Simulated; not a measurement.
Input and command of a calculation (plane waves; scalar-relativistic PAW potentials unless the input names others):

```yaml
crystal:
  lattice:
    - [3.1802965236, 1.836145054, 2.796074172]
    - [-3.1802965236, 1.836145054, 2.796074172]
    - [0.0, -3.672290108, 2.796074172]
  atoms:
    - { symbol: K, position: [-0.0089812062, -0.0089812062, -0.0089812062] }
    - { symbol: I, position: [0.5048088599, 0.5048088599, 0.5048088599] }
    - { symbol: O, position: [0.552848948, 0.1033744504, 0.552848948] }
    - { symbol: O, position: [0.552848948, 0.552848948, 0.1033744504] }
    - { symbol: O, position: [0.1033744504, 0.552848948, 0.552848948] }
basis:
  ecutwfc: 30
kpoints:
  mp_grid: { grid: [6, 6, 6] }
hamiltonian:
  xc: pbe
scf:
  occupations: { method: gaussian, width: 0.02 }
  max_iter: 100
output:
  forces: true
  eigenvalues: true
  stress: true
relax:
  adjacent_minimum: "off"
  f_tol: 0.01
  max_steps: 30
  cell: { stress_tol: 0.1, fix: [volume] }
```

```bash
dft run input.yaml --threads 1 --pin off --max-ram 2560MiB --backend cpu --events-out ev --progress --plain --runs-dir out
```

Abridged log:
```
Basis set: ecut = 30 eV, 33 PW (Γ), exchange–correlation on 18×18×18 points (8 copies of the dense FFT grid, shifted against one another)
Bands: 27, of which v1, the nominal top of the filled ones, is band 22 counted from 1 (21 counted from 0)
Symmetry: 6 space group operations
k-points: 32 of 216 (time reversal used)
SCF iter   1: F=—  HF=-9784.978419 eV  |F-HF|=—  |Δ(HF+E_count)|=         —  Δρ=1.13e0  dr2=1.53e3  ethr=1.77e-3  ⟨swp⟩=1.0  Hψ=1158  notcnv=0
SCF iter   2: F=—  HF=-8676.440734 eV  |F-HF|=—  |Δ(HF+E_count)|=    1.11e3  Δρ=1.62e-1  dr2=7.48e1  ethr=1.77e-3  ⟨swp⟩=2.4  Hψ=1965  notcnv=0  defer=12
SCF iter   3: F=—  HF=-8631.659556 eV  |F-HF|=—  |Δ(HF+E_count)|=    4.48e1  Δρ=7.63e-2  dr2=1.40e1  ethr=1.77e-3  ⟨swp⟩=2.2  Hψ=1512  notcnv=0  defer=9
SCF iter   4: F=—  HF=-8621.551403 eV  |F-HF|=—  |Δ(HF+E_count)|=    1.01e1  Δρ=1.14e-2  dr2=2.98e-1  ethr=1.77e-3  ⟨swp⟩=2.1  Hψ=1515  notcnv=0  defer=10
SCF iter   5: F=—  HF=-8621.354316 eV  |F-HF|=—  |Δ(HF+E_count)|=   1.97e-1  Δρ=2.27e-3  dr2=1.20e-2  ethr=6.76e-4  ⟨swp⟩=1.6  Hψ=1079  notcnv=0  defer=10
SCF iter   6: F=—  HF=-8621.345513 eV  |F-HF|=—  |Δ(HF+E_count)|=   8.80e-3  Δρ=4.19e-4  dr2=3.78e-4  ethr=2.72e-5  ⟨swp⟩=2.0  Hψ=1139  notcnv=0  defer=11
SCF iter   7: F=—  HF=-8621.345247 eV  |F-HF|=—  |Δ(HF+E_count)|=   2.66e-4  Δρ=7.03e-5  dr2=8.97e-6  ethr=8.59e-7  ⟨swp⟩=2.0  Hψ=1152  notcnv=0  defer=11
SCF iter   8: F=—  HF=-8620.579624 eV  |F-HF|=—  |Δ(HF+E_count)|=   7.66e-1  Δρ=1.49e-4  dr2=3.50e-5  ethr=2.04e-8  ⟨swp⟩=3.1  Hψ=2010  notcnv=0  defer=15
   ...
SCF iter   2: F=—  HF=-8807.978869 eV  |F-HF|=—  |Δ(HF+E_count)|=   6.94e-3  Δρ=3.42e-3  dr2=9.59e-3  ethr=5.58e-5  ⟨swp⟩=1.0  Hψ=864  notcnv=0
SCF iter   3: F=—  HF=-8807.973923 eV  |F-HF|=—  |Δ(HF+E_count)|=   4.95e-3  Δρ=2.29e-4  dr2=5.47e-5  ethr=2.18e-5  ⟨swp⟩=1.2  Hψ=871  notcnv=0
SCF iter   4: F=—  HF=-8808.196912 eV  |F-HF|=—  |Δ(HF+E_count)|=   2.23e-1  Δρ=1.73e-4  dr2=5.37e-5  ethr=1.24e-7  ⟨swp⟩=2.6  Hψ=1598  notcnv=0
SCF iter   5: F=—  HF=-8808.196904 eV  |F-HF|=—  |Δ(HF+E_count)|=   7.96e-6  Δρ=1.01e-4  dr2=1.91e-5  ethr=1.22e-7  ⟨swp⟩=1.1  Hψ=866  notcnv=0
SCF iter   6: F=—  HF=-8808.196892 eV  |F-HF|=—  |Δ(HF+E_count)|=   1.27e-5  Δρ=1.73e-5  dr2=4.33e-7  ethr=4.34e-8  ⟨swp⟩=2.0  Hψ=1197  notcnv=0
SCF iter   7: F=—  HF=-8808.196894 eV  |F-HF|=—  |Δ(HF+E_count)|=   2.63e-6  Δρ=1.33e-6  dr2=3.26e-9  ethr=9.84e-10  ⟨swp⟩=2.0  Hψ=1147  notcnv=0
SCF iter   8: F=—  HF=-8808.196894 eV  |F-HF|=—  |Δ(HF+E_count)|=   2.23e-9  Δρ=3.98e-7  dr2=3.43e-10  ethr=7.42e-12  ⟨swp⟩=1.9  Hψ=1008  notcnv=0
SCF iter   9: F=-8808.196894 eV  HF=-8808.196894 eV  |F-HF|=5.46e-12  |Δ(HF+E_count)|=  1.93e-10  Δρ=5.53e-8  dr2=4.96e-12  ethr=1.00e-12  ⟨swp⟩=3.5  Hψ=2116  notcnv=0
SCF 30 converged in 9 iterations: F = -8808.196894 eV  dr2 = 4.96e-12
relax step  30: F+E_penalty+E_count = -8808.19689420 eV  Δ(F+E_penalty+E_count) = -2.910e-2 eV  max|allowed force component| = 1.237e-1 eV/Å  Δτ_max = 0.0031 Å  P = -1175.269 GPa  Ω = 97.966 Å³  fix = [volume]  reactions: volume -1175.269 GPa (9 SCF iters, accepted)
Step failed. What follows is not a result of the run: it is the report of the last solve that finished, which converged after 9 SCF iterations.
Free energy (F): -8808.196894 eV
Harris-Foulkes:  -8808.196894 eV  (|F-HF|=5.46e-12)
Internal energy: -8808.196600 eV  (E = F + TS)
E sigma→0 (E₀):  -8808.196747 eV
Entropy (-TS):   -0.000294 eV (-0.059 meV/atom)
Fermi energy:    20.576472 eV
--- Forces (eV/Å), atoms counted from 1 ---
  atom   1  K      0.00000000     0.00000000     0.00514246
  atom   2  I      0.00000000     0.00000000    -0.02573179
  atom   3  O      0.10713514    -0.06185450    -0.00108872
  atom   4  O      0.00000000     0.12370900    -0.00108872
  atom   5  O     -0.10713514    -0.06185450    -0.00108872
--- Stress (GPa, compression-positive) ---
    -1175.431924       0.000000       0.000000
        0.000000   -1175.431924       0.000000
        0.000000       0.000000   -1174.943919
  P = ⅓ Tr σ = -1175.2693 GPa (-11752.693 kbar)
End of that report.
this run last wrote the structure of step 30 to <dir>
Error: variable-cell relaxation did not converge after 30 `relax_step` rows, as none of its last 3 fresh-basis SCF(s) at a relaxed cell met both thresholds with a finite energy. The last misses `relax.f_tol` and `relax.cell.stress_tol`: largest allowed force component 6.04e-1 eV/Å (`relax.f_tol` 1.00e-2 eV/Å), stress off the target on the free part of the cell 1.36e1 GPa (`relax.cell.stress_tol` 1.00e-1 GPa), F+E_penalty+E_count -8808.16779020 eV. The closest is row 29, whose structure comes with this error. Larger ratio of force or stress to its threshold at each such SCF whose figures are nu ...
  cell:  # Å, volume = 97.9658 Å³
    - [3.32762360, 1.92120438, 2.55396842]
    - [-3.32762360, 1.92120438, 2.55396842]
    - [0.0, -3.84240877, 2.55396842]
  atoms:
    - { symbol: K, position: [0.04007705, 0.04007705, 0.04007705] }
    - { symbol: I, position: [0.41717785, 0.41717785, 0.41717785] }
    - { symbol: O, position: [0.63719691, -0.02674873, 0.63719691] }
    - { symbol: O, position: [0.63719691, 0.63719691, -0.02674873] }
    - { symbol: O, position: [-0.02674873, 0.63719691, 0.63719691] }
```

**Question.** What is wrong with this input?

**Answer.** The fault is a cutoff far too low (basis.ecutwfc: 420 → 30, the first being the value of the sound run). Setting it back cures it. The log, from which this was withheld above, says: «Warning: basis.ecutwfc = 30 eV is below the records' recommended 420 eV, and the density's cutoff is lower with it unless basis.ecutrho_ratio is high enough to keep the records' density cutoff: compare with a run at a higher cutoff» The run stopped without converging. A reference run from the same start on usual settings converged, and the end of its own relaxation has pressure -0.43 GPa, largest force 0.002 eV/Å, gap on the mesh 2.72 eV.

Time: 19 s on 1 thread of Arm Neoverse V2, with other jobs on the host, peak memory 0.27 GiB.